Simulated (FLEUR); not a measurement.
Crystal: RuN.

```
Ru N
1.0
     0.00000    2.28214    2.28214
     2.28214    0.00000    2.28214
     2.28214    2.28214    0.00000
Ru N
1 1
Direct
  0.00000 0.00000 0.00000
  0.25000 0.25000 0.25000
```

The cell comes from a database or a generator and needn't be the stable form of this composition.

- Program: FLEUR MaX-R8.1 (later development tree)
- Task: single point
- Functional: PBE
- Potentials or basis: all-electron
- Basis: FLAPW
- Kmax: 5.45 1/bohr
- k mesh: 10 × 10 × 10
- Occupations: fermi-dirac, width 0.05 eV
- Spin: no spin polarisation
- Gmax: 16.9 1/bohr
- Muffin-tin radii: Ru 2.03, N 1.32 bohr
- lmax: Ru 8, N 8
- Local orbitals a species: Ru 5, N 3
- Max iterations: 60
- Mixing factor: 0.05
- Mixer: Anderson
- Mixer history: 15
- Density convergence: 1e-05 me/bohr^3

On this cell: largest force zero by symmetry; band gap on the k mesh none (metal or under the smearing width).

The same run follows on a disturbed copy (atoms moved at random, drawn with an rms of 0.05 Å):

```xyz
2
Lattice="0.0000 2.2821 2.2821 2.2821 0.0000 2.2821 2.2821 2.2821 0.0000" Properties=species:S:1:pos:R:3 pbc="T T T"
Ru    0.0387   -0.0074   -0.0264
N     1.1623    1.1195    1.1566
```

Q: What does the disturbed cell give?

A: The energy (extrapolated to zero smearing) moves by +6.3 meV/atom; largest force 0.541 eV/Å; band gap on the k mesh none (metal or under the smearing width).

Forces on the atoms (eV/Å):
```
Ru  -0.181 -0.138  0.484
N    0.183  0.140 -0.490
```

Timing: of two timed runs behind this (PBE single point; inputs of 2 atoms), the shorter needed 2 min of wall time and the longer 32 min, on one thread of Arm Neoverse V1. Launch command: `inpgen -f crystal.txt -profile fastHighL; fleur_MPI`. The hosts were shared, so the times are rough.
